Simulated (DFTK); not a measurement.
# YN in DFTK: convergence with tol

The system is YN.

```
Y N
1.0
     3.74483    0.00000    0.00000
     1.87241    3.24312    0.00000
     1.87241    1.08104    3.05764
Y N
1 1
Direct
  0.00000 0.00000 0.00000
  0.25000 0.25000 0.25000
```

The cell comes from a database or a generator and needn't be the stable form of this composition.

| Item | Value |
| --- | --- |
| Program | DFTK 0.8.2 |
| Task | convergence study |
| Functional | PBEsol |
| Potentials or basis | SPMS 1.0 (PBE) |
| Cutoff | 1225 eV |
| k mesh | 5 × 5 × 5 |
| Occupations | fermi-dirac, width 0.15 eV |
| Spin | no spin polarisation |

These are the settings of the first run; the series varies tol, with any setting tied to it.

Hardware: 1 thread of AMD EPYC 9R45 96-Core Processor (Zen 5), on a shared host.

| tol | energy less the tightest run, at zero smearing (meV/atom) | pressure (GPa) | gap on the mesh (eV) | SCF cycles |
| --- | --- | --- | --- | --- |
| 0.1 | 157.20 | -13.49 | 1.825 | 2 |
| 0.01 | 1.38 | -3.46 | 2.179 | 4 |
| 0.001 | 0.00 | -3.97 | 2.142 | 7 |
| 0.0001 | 0.00 | -3.94 | 2.143 | 9 |
| 1e-05 | 0.00 | -3.94 | 2.143 | 11 |
| 1e-06 | 0.00 | -3.94 | 2.143 | 12 |
| 1e-08 | 0.00 | -3.94 | 2.143 | 16 |

Against the tightest run, the energy stays within 1 meV/atom from 0.001 on; the pressure stays within 0.1 GPa from 0.001 on; the gap on the mesh stays within 0.01 eV from 0.001 on. The tightest run that finished is the yardstick and may itself not be fully converged.

Caveat, for the tightest run too: the potentials were made for another functional, which shifts forces and pressure; an odd mesh through Γ misses points on the zone boundary, where band edges often lie.

Run times: 7 timed runs behind this needed 4.7 to 22 s of wall time each (median 12 s), on one thread of AMD EPYC 9R45 (Zen 5). Launch command: `julia --threads=1 run.jl`. The machines were shared with other jobs.
